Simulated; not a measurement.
Te₂PdPb₂Cl₂O₆ — O-17 NMR of the central transition

Cell: a Materials Project structure (computed, not necessarily an observed phase), taken as it stands.

Space group P2_1/c (No. 14); a = 8.3176, b = 5.5544, c = 13.3047 Å, β = 123.95°.

| site | Wyckoff | site symmetry | x | y | z |
| --- | --- | --- | --- | --- | --- |
| Te | 4e | 1 | 0.2217 | 0.0141 | 0.9914 |
| Pd | 2d | -1 | 0.5000 | 0.5000 | 0.0000 |
| Pb | 4e | 1 | 0.8480 | 0.5406 | 0.8029 |
| Cl | 4e | 1 | 0.5462 | 0.0794 | 0.6853 |
| O15 | 4e | 1 | 0.0676 | 0.8555 | 0.8384 |
| O19 | 4e | 1 | 0.3302 | 0.2042 | 0.9219 |
| O23 | 4e | 1 | 0.0436 | 0.2481 | 0.9779 |

One atom of each set is listed.

Computed with an electronic-structure code: DFT, PBE, plane waves and PAW, scalar-relativistic, 420 eV cutoff, Γ-centred 3×4×2 k-points, Fermi–Dirac smearing 0.02 eV.

O-17 has I = 5/2 and Q = -25.58 mb (Pyykkö 2018); at 35.2 T its Larmor frequency is ν₀ = 203.3 MHz. Only the quadrupole interaction is simulated: positions count from each site's isotropic chemical shift, and J coupling is left out, as are shift anisotropy and dipolar coupling, which fast spinning averages.

Problem. What does the O-17 spectrum (fast magic-angle spinning) show for each site?

Solution. 

| site | first shell | C_Q (MHz) | η | P_Q (MHz) | δ_QIS (ppm) | breadth (kHz) |
| --- | --- | --- | --- | --- | --- | --- |
| O15 | 1 Te at 1.91 Å, 1 Pb at 2.38 Å; also 1 Pb at 2.56 Å | -6.38 | 0.64 | 6.80 | -6.71 | 3.15 |
| O19 | 1 Te at 1.93 Å, 1 Pd at 2.03 Å, angle 125°; also 1 Pb at 2.65 Å | 6.66 | 0.97 | 7.63 | -8.46 | 3.78 |
| O23 | 1 Te at 1.90 Å; also 2 Pb at 2.54–2.79 Å | -6.22 | 0.21 | 6.27 | -5.71 | 2.62 |

δ_QIS = −(ν_Q²/30ν₀²)[I(I+1) − 3/4](1 + η²/3) × 10⁶ ppm with ν_Q = 3|C_Q|/[2I(2I−1)]; it falls as 1/B₀² in ppm, and the breadth as 1/B₀ in kHz.

At O15 V_zz points along the shorter of its two bonds, to Te (within 1°). At O23 V_zz points along its bond to Te (within 4°).

The largest force is 0.3 eV/Å, so the atoms aren't at the calculated equilibrium and relaxing them would move these values. Without spin–orbit coupling the gradients at and beside Pb and Te can be off by some per cent, at some sites by more.

Hardware: 1 thread of Intel Xeon Processor @ 2.50GHz (Skylake/Cascade Lake) (x86_64; 62 cores open to the job, memory cap 3.0 GiB, no GPU), a shared host with a load of 0.9 a core. Wall time 2.2 min, CPU time 2.2 min, peak memory 1.3 GiB.
